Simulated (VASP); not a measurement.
# VRu under changes of volume

One of the cells (13.633 Å³/atom); the others are scaled copies at fixed shape and fractional positions:

```
Ru V
1.0
     3.00980    0.00000    0.00000
     0.00000    3.00980    0.00000
     0.00000    0.00000    3.00980
Ru V
1 1
Direct
  0.00000 0.00000 0.00000
  0.50000 0.50000 0.50000
```

| Item | Value |
| --- | --- |
| Program | VASP 6.6.1 |
| Functional | PBE |
| Potentials or basis | VASP PAW PBE potentials, release 64 (Ru_pv, V_sv) |
| Cutoff | 520 eV |
| k mesh | 9 × 9 × 9 |
| Occupations | fermi-dirac, width 0.05 eV |
| Spin | collinear spin, ferromagnetic start |
| Starting moments | [1.0, 2.0] μB |

```csv
volume (Å³/atom),energy over the lowest point (meV/atom),pressure (GPa),moment (μB per cell)
12.564,71.48,23.2,0.19
12.831,38.53,16.3,0.30
13.098,?,?,?
13.633,0.00,-0.2,0.60
13.900,3.84,-4.7,0.66
14.167,14.76,-8.7,0.70
```

Problem. What does the run at 13.098 Å³/atom give?

Solution. Energy over the lowest point 16.36 meV/atom; pressure 10.1 GPa; moment 0.42 μB per cell.

Worked out: A Birch-Murnaghan fit of order 3 (a polynomial in V^(-2/3)) to the other rows has its minimum at 13.63 Å³/atom with B0 = V·E''(V) = 238 GPa and B' = 4.5. It gives 16.37 meV/atom at 13.098 Å³/atom, against the run's 16.36, and -dE/dV = 10.3 GPa, against 10.1. A parabola through the other rows of the moment, of slope 0.385 μB per Å³/atom there, gives 0.42 μB, against the run's 0.42.

Energies are extrapolated to zero smearing.

Run times: 6 timed runs behind this (PBE equation of state; inputs of 2 atoms) needed 33 to 40 s of wall time each (median 36 s), on one MPI rank of Intel Xeon Platinum 8488C (Sapphire Rapids). Launch command: `mpirun -np 1 vasp_std > vasp.out`. The hosts were shared with other jobs, which can slow a run.
